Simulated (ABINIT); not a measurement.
Input of an ABINIT 10.8.3 (patched build) run:

The input run.abi:

```
pp_dirpath "./"
pseudos "Si.upf, C.upf"

acell 3.0815713524 3.0815713524 3.0815713524 Angstrom
rprim
     0.0000000000     0.7071067812     0.7071067812
     0.7071067812     0.0000000000     0.7071067812
     0.7071067812     0.7071067812     0.0000000000
ntypat 2
znucl 14 6
natom 2
typat 1 2
xred
     0.0000000000     0.0000000000     0.0000000000
     0.7500000000     0.7500000000     0.7500000000

ecut 37.0

kptopt 1
ngkpt 8 8 8
nshiftk 1
shiftk 0.0 0.0 0.0

ixc 7

nband 8
occopt 3
tsmear 0.05 eV

nstep 100
tolvrs 1.0e-10

iomode 3
prtwf 0
prtden 0
prteig 0
prtebands 0
enunit 1
```

Potentials or basis: PseudoDojo NC SR LDA v0.4.1 standard.

Launch:

```sh
$ abinit run.abi > log 2>&1
```

(1) Estimate the band gap on the k mesh.

(2) What does it give for the pressure?

Results:

(1) 1.33 eV, indirect (least direct gap 4.53 eV).

(2) -5.2 GPa.

**The experiment to reproduce.**

From “Insight into the structural, elastic and electronic properties of a new orthorhombic 6O-SiC polytype”, 2020, pmc:7200658, for a bulk crystal of SiC: band gap 2.4 eV (indirect).

A measured gap of SiC is 2.4 eV (indirect; quoted in “Insight into the structural, elastic and electronic properties of a new orthorhombic 6O-SiC polytype”, 2020, pmc:7200658); the calculated 1.33 eV misses it by -1.07 eV. The value is that of LDA on a finite k mesh, which can miss the band edges, without temperature or zero-point motion. Semilocal functionals fall short of measured gaps as a rule.

Timing: the LDA single point behind this (2 atoms in its input) took 9.5 s on one thread of Arm Neoverse V1. The host was shared, so the time is rough.
